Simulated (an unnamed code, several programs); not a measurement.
A 9-atom cell of Cs₂ZrF₆ started from a crystallographic database, relaxed with PBE in the unnamed code (plane waves, PAW): space group P-3m1 (No. 164), trigonal; conventional cell a = 6.514 Å, c = 5.171 Å, 21.11 Å³ an atom. Around Cs lie 12 F at 3.21–3.41 Å; around Zr lie 6 F at 2.03 Å; around F lie 1 Zr at 2.03 Å and 4 Cs at 3.21–3.41 Å. The cell was then scaled with its shape and fractional coordinates held, which makes it stiffer than a relaxed compression. (Simulation; spin polarisation is off.)

```
V (Å³/atom)  E (meV/atom)
     19.843         15.33
     21.110          0.00
     21.743          3.21
     22.377         12.17
```

Task: Pass a cubic E = c₀ + c₁u + c₂u² + c₃u³, with u = V − 21.268 Å³, through these points.

Result: c₀ = 0.20, c₁ = +2.598, c₂ = 8.213, c₃ = -0.7440 (meV and Å³).

Task: Where is the minimum, and what bulk modulus follows?

Result: dE/du = 0 at u = -0.155, so V₀ = 21.11 Å³. B = V₀ d²E/dV² = 21.11 × (2c₂ + 6c₃u) = 21.11 × 17.117 = 361 meV/Å³, and 1 meV/Å³ is 0.16022 GPa: 58 GPa. A third-order Birch-Murnaghan fit to all five points gives 21.11 Å³ and 57 GPa.

Task: Predict the energy and the pressure at the withheld volume, 20.477 Å³.

Result: With u = -0.791: E ≈ 3.65 meV and P = −dE/dV ≈ +1.89 GPa. The run gives 3.64 meV and, from its stress, +1.88 GPa.

Cost: 5 of the runs behind this (PBE single point; inputs of 9 atoms) took 4.4 to 4.7 s of wall time each (median 4.6 s), on 2 threads of Arm Neoverse V2. Launch command: `dft run input.yaml --threads 2 --pin off --max-ram 3686MiB --backend cpu --events-out ev --progress --plain --runs-dir out`. The hosts were shared with other jobs. The unnamed code was a development build.
